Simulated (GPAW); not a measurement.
Runs of GPAW 26.7.0 on AlAs. It takes space group F-43m (No. 216, cubic). The conventional cell has a = 5.661 Å, b = 5.661 Å, c = 5.661 Å, α = 90.00°, β = 90.00°, γ = 90.00°. Around As (site symmetry -43m) lie 4 Al at 2.45 Å. Around Al (site symmetry -43m) lie 4 As at 2.45 Å. 

```tsv
task	level	potentials or basis	spin	k mesh	cutoff (eV)	smearing	maxiter	band path	band points	spin axis theta (degrees)	spin axis phi (degrees)	mesh quality	gap on the mesh (eV)	V0 of scaled cells (Å³/atom)	B0 (GPa)
single point	PBE0	GPAW PAW data sets (gpaw-data 1.2.1), pw	off	4 × 4 × 4	450	fermi-dirac 0.05 eV	60	-	-	-	-	coarse	(a)	-	-
equation of state	BP86	PAW data sets generated in the run's folder for this functional, pw	off	8 × 8 × 8	600	fermi-dirac 0.05 eV	150	-	-	-	-	not flagged	-	23.67	(b)
equation of state	LDA	the program's PAW data sets (release 1.2.1) made for this functional, pw	off	8 × 8 × 8	600	fermi-dirac 0.05 eV	150	-	-	-	-	not flagged	-	22.38	76
band structure	C09-vdW	GPAW PAW data sets (gpaw-data 1.2.1), pw	SOC, no magnetisation	8 × 8 × 8	600	fermi-dirac 0.05 eV	150	GXWKGLUWLK,UX	100	90	0	not flagged	1.27	-	-
band structure	TPSS	GPAW PAW data sets (gpaw-data 1.2.1), pw	SOC, no magnetisation	8 × 8 × 8	600	fermi-dirac 0.05 eV	150	GXWKGLUWLK,UX	80	90	45	not flagged	1.38	-	-
band structure	vdW-DF2	GPAW PAW data sets (gpaw-data 1.2.1), pw	SOC, no magnetisation	8 × 8 × 8	600	fermi-dirac 0.05 eV	150	GXWKGLUWLK,UX	100	0	0	not flagged	1.61	-	-
dielectric tensor	AM05	PAW data sets generated in the run's folder for this functional, pw	off	7 × 7 × 7	400	fermi-dirac 0.001 eV	150	-	-	-	-	not flagged	1.50	-	-
```

Alike in all rows: cell as given.

Task: Estimate the missing entries.

Result: (a) 2.77; (b) 67.

Caveats: some runs use coarse meshes; the PAW data sets were made with another functional, which shifts forces and pressure a little (some runs); spin-orbit coupling was added after a scalar SCF, so levels and gaps hold it while energy, forces, pressure and moments don't (some runs); this program's spin-orbit splittings come out too wide for heavy elements (some runs); exact exchange converges slowly with the k mesh, and this mesh is small (some runs); the long-wavelength limit can be off by a per cent or two (some runs).

A k mesh can miss the band edges, and rows without SOC leave out spin-orbit coupling on As.

Runs at the PBE level aren't shown here.

Timing: 7 timed runs behind this (inputs of 2 atoms) took 36 s to 6.8 min of wall time each (median 76 s), on one thread of Arm Neoverse V1 or Arm Neoverse V2. Of these: C09-vdW band structure, 36 s; vdW-DF2 band structure, 40 s; LDA equation of state, 67 s; BP86 equation of state, 76 s; TPSS band structure, 1.9 min; PBE0 single point, 6.8 min. Each time covers all that its run computed. The hosts were shared with other jobs, which can slow a run.
